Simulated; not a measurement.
Single points with HSE06, PAW, spin-restricted, at the geometries given.

Question: Rank them by pressure, from most stretched to most compressed.
A.
ZrGeS (420 eV, 3×3×2 mesh on the cell that ran, as a rule the primitive one, fermi-dirac 0.1 eV)
```cif
data_structure
_symmetry_space_group_name_H-M 'P4/nmm:1'
_symmetry_Int_Tables_number 129
_cell_length_a 3.6006
_cell_length_b 3.6006
_cell_length_c 7.9791
_cell_angle_alpha 90.000
_cell_angle_beta 90.000
_cell_angle_gamma 90.000
_cell_volume 103.44
loop_
_atom_site_label
_atom_site_type_symbol
_atom_site_symmetry_multiplicity
_atom_site_Wyckoff_symbol
_atom_site_fract_x
_atom_site_fract_y
_atom_site_fract_z
_atom_site_occupancy
Ge1 Ge 2 a 0.00000 0.00000 0.00000 1
Zr1 Zr 2 c 0.00000 0.50000 0.27700 1
S1 S 2 c 0.00000 0.50000 0.62200 1
```
B.
AlP (420 eV, 4×4×4 mesh on the cell that ran, as a rule the primitive one, fermi-dirac 0.1 eV)
```
Al P
1.0
     0.00000    2.58393    2.58393
     2.58393    0.00000    2.58393
     2.58393    2.58393    0.00000
Al P
1 1
Direct
  0.50000 0.50000 0.50000
  0.00000 0.00000 0.00000
```
C.
YPt3 (420 eV, 3×3×3 mesh on the cell that ran, as a rule the primitive one, fermi-dirac 0.1 eV)
```
Pt Y
1.0
     4.10393    0.00000    0.00000
     0.00000    4.10393    0.00000
     0.00000    0.00000    4.10393
Pt Y
3 1
Direct
  0.00000 0.50000 0.50000
  0.50000 0.00000 0.50000
  0.50000 0.50000 0.00000
  0.00000 0.00000 0.00000
```

Answer: B (-6.9 GPa), C (-2.5 GPa), A (4.0 GPa).

Origins: AlP, a known structure type with other elements, at an estimated volume; YPt3, a database entry at a rescaled volume; ZrGeS, a database entry at a rescaled volume. Caveats for one or more cells: the exchange threshold is loose for a stress; the SCF threshold is loose for a stress; hybrid functional on a coarse k mesh; hybrid pressures are less sure with W, Ta, Re, Os or Al on these datasets.

Run times: 3 timed runs behind this (inputs of 2 to 6 atoms) needed 9.9 to 31 s of wall time each, on 2 threads (processor not recorded). The program was a development build.
